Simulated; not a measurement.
ZrRu, DFT, PBE, PAW with the program's default frozen-core files, scalar-relativistic, run on 1 thread of Arm Neoverse V1 on a shared host.

The cell is COD entry 1539013, as deposited and not checked against the literature; nothing was relaxed. The listed cell was then made from it by scaling, straining or moving an atom.

Command: `dft run input.yaml --threads 1 --pin off --max-ram 2048MiB --backend cpu --events-out ev --progress --plain --runs-dir out`

```yaml
crystal:
  lattice:
    - [3.25, 0.0, 0.0]
    - [0.0, 3.25, 0.0]
    - [0.0, 0.0, 3.25]
  atoms:
    - { symbol: Zr, position: [0.5, 0.5, 0.5] }
    - { symbol: Ru, position: [0.0355292308, 0.0355292308, 0.0355292308] }
kpoints:
  mp_grid: { grid: [13, 13, 13] }
scf:
  occupations: { method: fermi_dirac, width: 0.08 }
hamiltonian:
  xc: pbe
  pseudopotentials: { kind: paw }
output:
  forces: true
  stress: true
  eigenvalues: true
  efg: { contact_densities: true }
```

(1) How large is the problem that the program sets up?

(2) About how long does it take, and how much memory does it use?

(3) And the same cell and mesh by LAPW (all electrons), asked for forces, stress, eigenvalues, on the same hardware?

(4) And the same cell and mesh by all-electron PAW (datasets made for this crystal), asked for forces, stress, eigenvalues, efg, on the same hardware?

Answers

(1) 231 irreducible k-points, 691 plane waves at Γ, 18 bands.

(2) 16 s of wall time for 6 SCF iterations, with a peak of 0.48 GiB. Times on shared machines scatter by tens of per cent.

(3) 4 min, peak memory 0.82 GiB.

(4) 80 s, peak memory 0.93 GiB.
